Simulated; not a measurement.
The system is TiPd.

```
CELL_PARAMETERS angstrom
2.81471 0.00000 0.00000
0.00000 2.81471 0.00000
0.00000 0.00000 3.86576
ATOMIC_POSITIONS crystal
Pd 0.50000 0.50000 0.50000
Ti 0.00000 0.00000 0.00000
```

The cell comes from a database or a generator and needn't be the stable form of this composition.

Base run:

```yaml
Program: an electronic-structure code
Functional: PBEsol
Potentials_or_basis: all-electron LAPW, scalar-relativistic
Cutoff: 253 eV
Density_cutoff: 1014 eV
Basis_error_allowed: 0.001 eV/atom
k_mesh: 9 × 9 × 7
Occupations: fermi-dirac, width 0.05 eV
Spin: no spin polarisation
```

Its results: pressure -4.0 GPa.

Problem. The run is repeated on the same cell with these changes: functional from PBEsol to LDA. What comes out?

Solution. Pressure -9.1 GPa.

LDA binds more tightly than PBEsol, so the same cell stands under less pressure.

Not every run made on this cell is shown here.

Wall time of the runs with 2 atoms in the input: LDA band structure, 20 s; PBEsol band structure, 24 s. They ran on one thread of Arm Neoverse V2. The times give a sense of scale, and aren't a controlled comparison. The hosts were shared with other jobs. The program was a development build.
